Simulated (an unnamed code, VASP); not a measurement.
**Fe: VASP beside the unnamed code**

```
Fe
1.0
     2.35322    0.00000    0.00000
    -1.17661    2.03794    0.00000
     0.00000    0.00000    4.09286
Fe
2
Direct
  0.33333 0.66667 0.25000
  0.66667 0.33333 0.75000
```

Alike in both runs: task single point; functional PBEsol; k mesh 33 × 33 × 18; occupations gaussian, width 0.15 eV; no spin polarisation.

|  | VASP | unnamed code |
| --- | --- | --- |
| version | VASP 6.6.1 | unnamed code |
| potentials or method | VASP PAW PBE potentials, release 64 (Fe) | scalar-relativistic, plane waves, PAW |
| plane-wave cutoff (eV) | 520 | 420 |
| valence electrons in the cell | 16 | 32 |

The unnamed code gave:

```
gap on the k mesh at the Fermi level (eV)       : none
pressure (GPa)                                  : 2.5
largest component of the traceless stress (GPa) : 31.75
```

What did VASP give for the same quantities?

gap on the k mesh at the Fermi level (eV): none; pressure (GPa): 2.1; largest component of the traceless stress (GPa): 30.95.

A gap of «none» marks a metal or a gap that the smearing closes. With one functional, cell and mesh, what is left measures potentials, basis and numerics. The two sets of potentials don't hold the same shells in valence.

Caveats: the PAW data sets were made with another functional, which shifts forces and pressure a little (VASP); the run has no spin polarisation. Spin polarisation is off, so any magnetic state and its effect on volume and gap are missing.
